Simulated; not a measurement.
Crystal: LiPb.

```
Pb Li
1.0
     2.49350    1.43962    2.06267
    -2.49350    1.43962    2.06267
     0.00000   -2.87925    2.06267
Pb Li
1 1
Direct
  0.00000 0.00000 0.00000
  0.50000 0.50000 0.50000
```

Base run:

- Program: an electronic-structure code
- Functional: LDA
- Potentials or basis: all-electron LAPW, scalar-relativistic
- Cutoff: 150 eV (chosen from the basis error)
- Basis error allowed: 0.001 eV/atom
- k mesh: 8 × 8 × 8
- Occupations: gaussian, width 0.1 eV
- Spin: no spin polarisation

Its results: band gap on the k mesh none (metal or under the smearing width); pressure -2.3 GPa.

**Question.** The run is repeated on the same cell with these changes: functional from LDA to PBE; occupations from gaussian, width 0.1 eV to gaussian, width 0.05 eV. What comes out?

**Answer.** Band gap on the k mesh none (metal or under the smearing width); pressure 0.9 GPa.

Wall times with 2 atoms in the input: LDA single point, 9.5 s; PBE single point, 9.6 s. They ran on one thread of Arm Neoverse V2. The times give a sense of scale, and aren't a controlled comparison. The hosts were shared, and the program was a development build.
